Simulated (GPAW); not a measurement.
# Ti3Nb (Pm-3m) in GPAW: a series of runs

One crystal, Ti3Nb, is run at these levels: PBEsol; tasks: relaxation of cell and atoms.

Everything below comes from runs of GPAW 26.7.0. Logs are shortened: lines on timing, memory, paths and dates and some standing lists are left out, and cuts for length are marked. The log counts tension as positive stress, the text compression.

## Step 1: Starting point

Symmetry: Pm-3m, No. 221, cubic system. The conventional cell has a = 4.133 Å, b = 4.133 Å, c = 4.133 Å, α = 90.00°, β = 90.00°, γ = 90.00°. Nb (site symmetry m-3m) is surrounded by 12 Ti at 2.92 Å. Ti (site symmetry 4/mmm) has 4 Nb at 2.92 Å and 8 Ti at 2.92 Å as nearest neighbours.

The cell comes from a database or a generator and needn't be the stable form of this composition.

## Step 2: Relaxation of cell and atoms, PBEsol, target pressure 20 GPa, at which the enthalpy is minimised

run.py

```python
from ase import Atoms
from ase.filters import FrechetCellFilter
from ase.io import write
from ase.optimize import BFGS
from ase.units import GPa
from gpaw import GPAW, PW, setup_paths

setup_paths.insert(0, '.')

atoms = Atoms(['Nb', 'Ti', 'Ti', 'Ti'],
              cell=[[4.133433, 0.0, 0.0],
                    [0.0, 4.133433, 0.0],
                    [0.0, 0.0, 4.133433]],
              scaled_positions=[[0.0, 0.0, 0.0],
                                [0.5, 0.5, 0.0],
                                [0.5, 0.0, 0.5],
                                [0.0, 0.5, 0.5]],
              pbc=True)

calc = GPAW(mode=PW(600),
            xc='PBEsol',
            kpts={'size': (6, 6, 6), 'gamma': True},
            occupations={'name': 'fermi-dirac', 'width': 0.05},
            nbands=45,
            convergence={'density': 1e-05, 'forces': 0.0001},
            maxiter=150,
            txt='gpaw.txt')
atoms.calc = calc
opt = BFGS(FrechetCellFilter(atoms, scalar_pressure=20 * GPa), trajectory='relax.traj', logfile='-')
done = opt.run(fmax=0.02, steps=60)
calc.write('gs.gpw')
write('result.traj', atoms)
print('Converged:', done)
print('Cell:', atoms.cell.cellpar().round(4))
print('Volume:', round(atoms.get_volume(), 4))
print(atoms.get_scaled_positions().round(5))
```

Potentials or basis: PAW data sets generated in the run's folder for this functional, pw.

Run with:

```bash
$ gpaw-setup -f PBEsol Nb Ti
$ OMP_NUM_THREADS=1 python run.py
```

gpaw.txt:

```text
__  _  _
 | _ |_)|_||  |
 |__||  | ||/\| - 26.7.0

Input parameters:
  mode=PW(ecut=600.0),
  convergence={'density': 1e-05, 'forces': 0.0001},
  kpts=MonkhorstPack(size=(6, 6, 6), gamma=True),
  maxiter=150,
  nbands=45,
  occupations=Occupations(name='fermi-dirac', width=0.05),
  xc=XC(name='PBEsol')

Diagonalizing LCAO Hamiltonian
Converting LCAO to pw mode
    .---------.
   /|         |
  / |         |
 *  |         |
 | Ti         |
 |  .---------.
 | /  Tii    /
 |/         /
 Nb--------*

Atoms  # Å, Bohr magnetons
|   | symbol |        x |        y |        z |    initial magnetic moments |
|---|--------|----------|----------|----------|-----------------------------|
| 0 |     Nb | 0.000000 | 0.000000 | 0.000000 | ( 0.0000,  0.0000,  0.0000) |
| 1 |     Ti | 2.066717 | 2.066717 | 0.000000 | ( 0.0000,  0.0000,  0.0000) |
| 2 |     Ti | 2.066717 | 0.000000 | 2.066717 | ( 0.0000,  0.0000,  0.0000) |
| 3 |     Ti | 0.000000 | 2.066717 | 2.066717 | ( 0.0000,  0.0000,  0.0000) |

Unit cell  # Å
| periodic |        x |        y |        z |  lengths |    angles |
|----------|----------|----------|----------|----------|-----------|
|      yes | 4.133433 | 0.000000 | 0.000000 | 4.133433 | 90.000000 |
|      yes | 0.000000 | 4.133433 | 0.000000 | 4.133433 | 90.000000 |
|      yes | 0.000000 | 0.000000 | 4.133433 | 4.133433 | 90.000000 |

Number of symmetries: 48
Symmetry operations  # r_c * U_cc + t_c -> r_c
|    | kind |            matrix            |
|----|------|------------------------------|
|  0 |  E   |  1, 0, 0,  0, 1, 0,  0, 0, 1 |
|  1 |  σ   |  1, 0, 0,  0, 1, 0,  0, 0,-1 |
|  2 |  σ   |  1, 0, 0,  0, 0, 1,  0, 1, 0 |
|  3 |  C4  |  1, 0, 0,  0, 0, 1,  0,-1, 0 |
|  4 |  C4  |  1, 0, 0,  0, 0,-1,  0, 1, 0 |
|  5 |  σ   |  1, 0, 0,  0, 0,-1,  0,-1, 0 |
|  6 |  σ   |  1, 0, 0,  0,-1, 0,  0, 0, 1 |
|  7 |  C2  |  1, 0, 0,  0,-1, 0,  0, 0,-1 |
|  8 |  σ   |  0, 1, 0,  1, 0, 0,  0, 0, 1 |
|  9 |  C2  |  0, 1, 0,  1, 0, 0,  0, 0,-1 |
| 10 |  C3  |  0, 1, 0,  0, 0, 1,  1, 0, 0 |
| 11 |  S6  |  0, 1, 0,  0, 0, 1, -1, 0, 0 |
| 12 |  S6  |  0, 1, 0,  0, 0,-1,  1, 0, 0 |
| 13 |  C3  |  0, 1, 0,  0, 0,-1, -1, 0, 0 |
[... 236 lines left out ...]
Forces  # eV/Ang
|        x |        y |        z |
|----------|----------|----------|
|  0.00000 |  0.00000 |  0.00000 |  # Nb   0
|  0.00000 |  0.00000 | -0.00000 |  # Ti   1
|  0.00000 | -0.00000 |  0.00000 |  # Ti   2
| -0.00000 |  0.00000 |  0.00000 |  # Ti   3

Interpolating wave functions to new cell
    .---------.
   /|         |
  / |         |
 *  |         |
 | Ti         |
 |  .---------.
 | /  Tii    /
 |/         /
 Nb--------*

Atoms  # Å, Bohr magnetons
|   | symbol |         x |         y |         z |    initial magnetic moments |
|---|--------|-----------|-----------|-----------|-----------------------------|
| 0 |     Nb |  0.000000 |  0.000000 |  0.000000 | ( 0.0000,  0.0000,  0.0000) |
| 1 |     Ti |  2.046065 |  2.046065 | -0.000000 | ( 0.0000,  0.0000,  0.0000) |
| 2 |     Ti |  2.046065 | -0.000000 |  2.046065 | ( 0.0000,  0.0000,  0.0000) |
| 3 |     Ti | -0.000000 |  2.046065 |  2.046065 | ( 0.0000,  0.0000,  0.0000) |

Unit cell  # Å
| periodic |        x |        y |        z |  lengths |    angles |
|----------|----------|----------|----------|----------|-----------|
|      yes | 4.092130 | 0.000000 | 0.000000 | 4.092130 | 90.000000 |
|      yes | 0.000000 | 4.092130 | 0.000000 | 4.092130 | 90.000000 |
|      yes | 0.000000 | 0.000000 | 4.092130 | 4.092130 | 90.000000 |

Number of symmetries: 48
Symmetry operations  # r_c * U_cc + t_c -> r_c
|    | kind |            matrix            |
|----|------|------------------------------|
|  0 |  E   |  1, 0, 0,  0, 1, 0,  0, 0, 1 |
|  1 |  σ   |  1, 0, 0,  0, 1, 0,  0, 0,-1 |
|  2 |  σ   |  1, 0, 0,  0, 0, 1,  0, 1, 0 |
|  3 |  C4  |  1, 0, 0,  0, 0, 1,  0,-1, 0 |
|  4 |  C4  |  1, 0, 0,  0, 0,-1,  0, 1, 0 |
|  5 |  σ   |  1, 0, 0,  0, 0,-1,  0,-1, 0 |
|  6 |  σ   |  1, 0, 0,  0,-1, 0,  0, 0, 1 |
|  7 |  C2  |  1, 0, 0,  0,-1, 0,  0, 0,-1 |
|  8 |  σ   |  0, 1, 0,  1, 0, 0,  0, 0, 1 |
|  9 |  C2  |  0, 1, 0,  1, 0, 0,  0, 0,-1 |
| 10 |  C3  |  0, 1, 0,  0, 0, 1,  1, 0, 0 |
| 11 |  S6  |  0, 1, 0,  0, 0, 1, -1, 0, 0 |
| 12 |  S6  |  0, 1, 0,  0, 0,-1,  1, 0, 0 |
| 13 |  C3  |  0, 1, 0,  0, 0,-1, -1, 0, 0 |
[... 221 lines left out ...]
|         29 |        12.544 |     0.000 |
|         30 |        12.544 |     0.000 |
|        ... |               |           |
|         44 |        21.601 |     0.000 |

No gap
No difference between direct/indirect transitions

Stress tensor  # eV/Ang^3
|         x |         y |        z |
|-----------|-----------|----------|
|  0.011859 | -0.000000 | 0.000000 |
| -0.000000 |  0.011859 | 0.000000 |
|  0.000000 |  0.000000 | 0.011859 |

Forces  # eV/Ang
|       x |        y |        z |
|---------|----------|----------|
| 0.00000 |  0.00000 |  0.00000 |  # Nb   0
| 0.00000 |  0.00000 |  0.00000 |  # Ti   1
| 0.00000 |  0.00000 |  0.00000 |  # Ti   2
| 0.00000 | -0.00000 | -0.00000 |  # Ti   3

Interpolating wave functions to new cell

         Ti
            Ti
              Ti
       Nb

Atoms  # Å, Bohr magnetons
|   | symbol |        x |        y |         z |    initial magnetic moments |
|---|--------|----------|----------|-----------|-----------------------------|
| 0 |     Nb | 0.000000 | 0.000000 | -0.000000 | ( 0.0000,  0.0000,  0.0000) |
| 1 |     Ti | 1.946277 | 1.946277 |  0.000000 | ( 0.0000,  0.0000,  0.0000) |
| 2 |     Ti | 1.946277 | 0.000000 |  1.946277 | ( 0.0000,  0.0000,  0.0000) |
| 3 |     Ti | 0.000000 | 1.946277 |  1.946277 | ( 0.0000,  0.0000,  0.0000) |

Unit cell  # Å
| periodic |         x |         y |        z |  lengths |    angles |
|----------|-----------|-----------|----------|----------|-----------|
|      yes |  3.892555 |  0.000000 | 0.000000 | 3.892555 | 90.000000 |
|      yes |  0.000000 |  3.892555 | 0.000000 | 3.892555 | 90.000000 |
|      yes | -0.000000 | -0.000000 | 3.892555 | 3.892555 | 90.000000 |

Number of symmetries: 48
Symmetry operations  # r_c * U_cc + t_c -> r_c
|    | kind |            matrix            |
|----|------|------------------------------|
|  0 |  E   |  1, 0, 0,  0, 1, 0,  0, 0, 1 |
|  1 |  σ   |  1, 0, 0,  0, 1, 0,  0, 0,-1 |
|  2 |  σ   |  1, 0, 0,  0, 0, 1,  0, 1, 0 |
|  3 |  C4  |  1, 0, 0,  0, 0, 1,  0,-1, 0 |
|  4 |  C4  |  1, 0, 0,  0, 0,-1,  0, 1, 0 |
|  5 |  σ   |  1, 0, 0,  0, 0,-1,  0,-1, 0 |
|  6 |  σ   |  1, 0, 0,  0,-1, 0,  0, 0, 1 |
|  7 |  C2  |  1, 0, 0,  0,-1, 0,  0, 0,-1 |
|  8 |  σ   |  0, 1, 0,  1, 0, 0,  0, 0, 1 |
|  9 |  C2  |  0, 1, 0,  1, 0, 0,  0, 0,-1 |
| 10 |  C3  |  0, 1, 0,  0, 0, 1,  1, 0, 0 |
| 11 |  S6  |  0, 1, 0,  0, 0, 1, -1, 0, 0 |
| 12 |  S6  |  0, 1, 0,  0, 0,-1,  1, 0, 0 |
| 13 |  C3  |  0, 1, 0,  0, 0,-1, -1, 0, 0 |
[... 222 lines left out ...]
|         29 |        15.373 |     0.000 |
|         30 |        15.373 |     0.000 |
|        ... |               |           |
|         44 |        25.815 |     0.000 |

No gap
No difference between direct/indirect transitions

Stress tensor  # eV/Ang^3
|         x |         y |         z |
|-----------|-----------|-----------|
| -0.141238 | -0.000000 |  0.000000 |
| -0.000000 | -0.141238 |  0.000000 |
|  0.000000 |  0.000000 | -0.141238 |

Forces  # eV/Ang
|        x |       y |       z |
|----------|---------|---------|
|  0.00000 | 0.00000 | 0.00000 |  # Nb   0
| -0.00000 | 0.00000 | 0.00000 |  # Ti   1
| -0.00000 | 0.00000 | 0.00000 |  # Ti   2
|  0.00000 | 0.00000 | 0.00000 |  # Ti   3

Interpolating wave functions to new cell

         Ti
            Ti
              Ti
       Nb

Atoms  # Å, Bohr magnetons
|   | symbol |        x |         y |         z |    initial magnetic moments |
|---|--------|----------|-----------|-----------|-----------------------------|
| 0 |     Nb | 0.000000 |  0.000000 | -0.000000 | ( 0.0000,  0.0000,  0.0000) |
| 1 |     Ti | 1.955411 |  1.955411 |  0.000000 | ( 0.0000,  0.0000,  0.0000) |
| 2 |     Ti | 1.955411 | -0.000000 |  1.955411 | ( 0.0000,  0.0000,  0.0000) |
| 3 |     Ti | 0.000000 |  1.955411 |  1.955411 | ( 0.0000,  0.0000,  0.0000) |

Unit cell  # Å
| periodic |         x |         y |        z |  lengths |    angles |
|----------|-----------|-----------|----------|----------|-----------|
|      yes |  3.910822 | -0.000000 | 0.000000 | 3.910822 | 90.000000 |
|      yes |  0.000000 |  3.910822 | 0.000000 | 3.910822 | 90.000000 |
|      yes | -0.000000 |  0.000000 | 3.910822 | 3.910822 | 90.000000 |

Number of symmetries: 48
Symmetry operations  # r_c * U_cc + t_c -> r_c
|    | kind |            matrix            |
|----|------|------------------------------|
|  0 |  E   |  1, 0, 0,  0, 1, 0,  0, 0, 1 |
|  1 |  σ   |  1, 0, 0,  0, 1, 0,  0, 0,-1 |
|  2 |  σ   |  1, 0, 0,  0, 0, 1,  0, 1, 0 |
|  3 |  C4  |  1, 0, 0,  0, 0, 1,  0,-1, 0 |
|  4 |  C4  |  1, 0, 0,  0, 0,-1,  0, 1, 0 |
|  5 |  σ   |  1, 0, 0,  0, 0,-1,  0,-1, 0 |
|  6 |  σ   |  1, 0, 0,  0,-1, 0,  0, 0, 1 |
|  7 |  C2  |  1, 0, 0,  0,-1, 0,  0, 0,-1 |
|  8 |  σ   |  0, 1, 0,  1, 0, 0,  0, 0, 1 |
|  9 |  C2  |  0, 1, 0,  1, 0, 0,  0, 0,-1 |
| 10 |  C3  |  0, 1, 0,  0, 0, 1,  1, 0, 0 |
| 11 |  S6  |  0, 1, 0,  0, 0, 1, -1, 0, 0 |
| 12 |  S6  |  0, 1, 0,  0, 0,-1,  1, 0, 0 |
| 13 |  C3  |  0, 1, 0,  0, 0,-1, -1, 0, 0 |
[... 220 lines left out ...]
|         29 |        15.085 |     0.000 |
|         30 |        15.085 |     0.000 |
|        ... |               |           |
|         44 |        25.397 |     0.000 |

No gap
No difference between direct/indirect transitions

Stress tensor  # eV/Ang^3
|         x |         y |         z |
|-----------|-----------|-----------|
| -0.123813 | -0.000000 |  0.000000 |
| -0.000000 | -0.123813 |  0.000000 |
|  0.000000 |  0.000000 | -0.123813 |

Forces  # eV/Ang
|        x |        y |        z |
|----------|----------|----------|
|  0.00000 |  0.00000 |  0.00000 |  # Nb   0
| -0.00000 |  0.00000 | -0.00000 |  # Ti   1
| -0.00000 |  0.00000 |  0.00000 |  # Ti   2
|  0.00000 | -0.00000 |  0.00000 |  # Ti   3

# Writing to gs.gpw (mode='')
```

It took 2.1 min on 1 thread of Arm Neoverse V2, shared host; peak memory 0.24 GiB.

Results:

```yaml
Free_energy: -31.8036 eV
Relaxed_volume: 14.95 Å³/atom
Relaxed_cell: a = 3.911 Å, b = 3.911 Å, c = 3.911 Å, α = 90.00°, β = 90.00°, γ = 90.00°
Space_group_after_relaxing_to_0.05_Å: Pm-3m (No. 221)
Energy_change_on_relaxing_the_enthalpy_is_what_falls: +108.5 meV/atom
Ionic_steps: 4
Pressure_after_relaxing: 19.8 GPa
Band_gap_on_the_k_mesh: none (metal or under the smearing width)
```

Step by step:
| step | energy change (eV) | largest force (eV/Å) | pressure (GPa) | volume (Å³) |
| --- | --- | --- | --- | --- |
| 1 | 0.0000 | 0.0000 | -5.52 | 70.62 |
| 2 | -0.0402 | 0.0000 | -1.90 | 68.52 |
| 3 | 0.5490 | 0.0000 | 22.63 | 58.98 |
| 4 | 0.4341 | 0.0000 | 19.84 | 59.81 |

Final structure:
```xyz
4
Lattice="3.9108 0.0000 0.0000 0.0000 3.9108 0.0000 0.0000 0.0000 3.9108" Properties=species:S:1:pos:R:3 pbc="T T T"
Nb    0.0000    0.0000    0.0000
Ti    1.9554    1.9554    0.0000
Ti    1.9554    0.0000    1.9554
Ti    0.0000    1.9554    1.9554
```

Levels at points of the mesh, in eV from the Fermi level:
| k point | band 21 | band 22 | band 23 | band 24 | band 25 | band 26 | band 27 | band 28 |
| --- | --- | --- | --- | --- | --- | --- | --- | --- |
| (0.00, 0.00, 0.00) | -2.84 | -2.84 | -2.84 | 0.69 | 0.69 | 0.69 | 2.93 | 2.93 |
| (0.50, 0.00, 0.00) | -1.67 | -1.08 | -1.08 | -1.02 | -0.40 | -0.40 | 1.11 | 1.19 |
| (0.50, 0.50, 0.00) | -1.09 | -1.09 | -0.92 | -0.62 | -0.51 | -0.33 | -0.33 | -0.26 |
| (0.50, 0.50, 0.50) | 0.22 | 0.22 | 0.53 | 0.53 | 0.53 | 0.60 | 0.60 | 0.60 |

Caveat: the real-space grid changes only in steps as the cell moves; the volume moved by over 15 % at a fixed basis, so the end points are rough.

## Step 3: Relaxation of cell and atoms, PBEsol, target pressure 30 GPa, at which the enthalpy is minimised

Changes to run.py since step 2:

```diff
@@ -28,3 +28,3 @@
 atoms.calc = calc
-opt = BFGS(FrechetCellFilter(atoms, scalar_pressure=20 * GPa), trajectory='relax.traj', logfile='-')
+opt = BFGS(FrechetCellFilter(atoms, scalar_pressure=30 * GPa), trajectory='relax.traj', logfile='-')
 done = opt.run(fmax=0.02, steps=60)
```

Potentials or basis: PAW data sets generated in the run's folder for this functional, pw.

Run with:

```bash
$ gpaw-setup -f PBEsol Nb Ti
$ OMP_NUM_THREADS=1 python run.py
```

It took 2.5 min on 1 thread of Arm Neoverse V2, shared host; peak memory 0.24 GiB.

Results (log left out):

```
Free energy                                            : -31.3511 eV
Relaxed volume                                         : 14.24 Å³/atom
Relaxed cell                                           : a = 3.848 Å, b = 3.848 Å, c = 3.848 Å, α = 90.00°, β = 90.00°, γ = 90.00°
Space group after relaxing (to 0.05 Å)                 : Pm-3m (No. 221)
Energy change on relaxing (the enthalpy is what falls) : +221.6 meV/atom
Ionic steps                                            : 5
Pressure after relaxing                                : 30.0 GPa
Band gap on the k mesh                                 : none (metal or under the smearing width)
```

The path:
```tsv
step	energy change (eV)	largest force (eV/Å)	pressure (GPa)	volume (Å³)
1	0.0000	0.0000	-5.52	70.62
2	-0.0426	0.0000	-0.37	67.72
3	0.6554	0.0000	25.07	58.29
4	0.9054	0.0000	30.38	56.88
5	0.8865	0.0000	30.00	56.98
```

Final structure:
```
Nb Ti
1.0
     3.84805    0.00000    0.00000
     0.00000    3.84805    0.00000
     0.00000    0.00000    3.84805
Nb Ti
1 3
Direct
  0.00000 0.00000 0.00000
  0.50000 0.50000 0.00000
  0.50000 0.00000 0.50000
  0.00000 0.50000 0.50000
```

Levels at points of the mesh, in eV from the Fermi level:
| k point | band 22 | band 23 | band 24 | band 25 | band 26 | band 27 |
| --- | --- | --- | --- | --- | --- | --- |
| (0.00, 0.00, 0.00) | -3.06 | -3.06 | 0.69 | 0.69 | 0.69 | 3.07 |
| (0.50, 0.00, 0.00) | -1.14 | -1.13 | -1.13 | -0.41 | -0.41 | 1.17 |
| (0.50, 0.50, 0.00) | -1.16 | -1.02 | -0.67 | -0.58 | -0.40 | -0.40 |
| (0.50, 0.50, 0.50) | 0.18 | 0.51 | 0.51 | 0.51 | 0.58 | 0.58 |

Caveat: the real-space grid changes only in steps as the cell moves; the volume moved by over 15 % at a fixed basis, so the end points are rough.
